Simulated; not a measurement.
The system is GeSe.

```
Se Ge
1.0
     0.00000    2.80845    2.80845
     2.80845    0.00000    2.80845
     2.80845    2.80845    0.00000
Se Ge
1 1
Cartesian
  2.8085 2.8085 2.8085
  0.0000 0.0000 0.0000
```

Measurements of this composition are mostly on another form, of space group No. 62.

Base run:

| Property | Result |
| --- | --- |
| Program | unnamed code |
| Functional | revPBE |
| Potentials or basis | built-in PAW |
| Cutoff | 420 eV (not typed: the program's choice for these potentials) |
| k mesh | 8 × 8 × 8 |
| Occupations | fermi-dirac, width 0.05 eV |
| Spin | no spin polarisation |

Its results: band gap on the k mesh 0.12 eV, direct; pressure 2.7 GPa.

Problem. The run is repeated on the same cell with these changes: functional from revPBE to PBEsol. What comes out?

Solution. Band gap on the k mesh 0.20 eV, direct; pressure -1.9 GPa.

PBEsol binds more tightly than revPBE, so the same cell stands under less pressure.

Caveats: the PAW data sets come from PBE, with cores solved anew for the run's functional, which leaves a small shift of forces and pressure; the k mesh misses the band edges, so the gap on the mesh is wider than the one along the path (some runs).

Wall time of the runs with 2 atoms in the input: PBEsol band structure, 1.2 s; revPBE band structure, 1.2 s. They ran on 2 threads of Intel Xeon 6975P-C (Granite Rapids). Each time covers all that its run computed. The hosts were shared with other jobs. The program was a development build.
